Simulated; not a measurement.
Crystal: KCdF3.

```xyz
5
Lattice="4.3821 0.0000 0.0000 0.0000 4.3821 0.0000 0.0000 0.0000 4.3821" Properties=species:S:1:pos:R:3 pbc="T T T"
Cd    2.1910    2.1910    2.1910
K     0.0000    0.0000    0.0000
F     2.1910    2.1910    0.0000
F     2.1910    0.0000    2.1910
F     0.0000    2.1910    2.1910
```

The cell comes from a database or a generator and needn't be the stable form of this composition.

* Program: an electronic-structure code
* Task: single point
* Functional: PBE
* Potentials or basis: built-in PAW
* Cutoff: 420 eV (not typed: the program's choice for these potentials)
* k mesh: 6 × 6 × 6
* Occupations: fermi-dirac, width 0.05 eV
* Spin: no spin polarisation

On this cell: pressure 3.3 GPa; largest force zero by symmetry; band gap on the k mesh 3.12 eV, indirect (least direct gap 4.90 eV).

The same run follows on a disturbed copy (atoms moved at random, drawn with an rms of 0.05 Å):

```xyz
5
Lattice="4.3821 0.0000 0.0000 0.0000 4.3821 0.0000 0.0000 0.0000 4.3821" Properties=species:S:1:pos:R:3 pbc="T T T"
Cd    2.1744    2.1804    2.2166
K     0.0148   -0.0119    0.0183
F     2.2566    2.1658    0.0616
F     2.1883    0.0074    2.2242
F    -0.0069    2.1729    2.1965
```

Q: What changes?

A: The energy moves by +2.6 meV/atom; pressure 3.4 GPa; largest force 0.464 eV/Å; band gap on the k mesh 3.12 eV, indirect (least direct gap 4.88 eV).

Forces in eV/Å, atoms in the order of the input:
```
Cd   0.098  0.185  0.353
K   -0.041  0.011  0.015
F   -0.025  0.027 -0.462
F   -0.026 -0.250  0.047
F   -0.005  0.027  0.047
```

A k mesh can miss the band edges.

Time and hardware: of two timed runs behind this (PBE single point; inputs of 5 atoms), the shorter took 1.2 s of wall time and the longer 9.6 s, on 2 threads of Arm Neoverse V2. Launch command: `dft run input.yaml --threads 2 --pin off --max-ram 5120MiB --backend cpu --events-out ev --progress --plain --runs-dir out`. The hosts were shared with other jobs. The program was a development build.
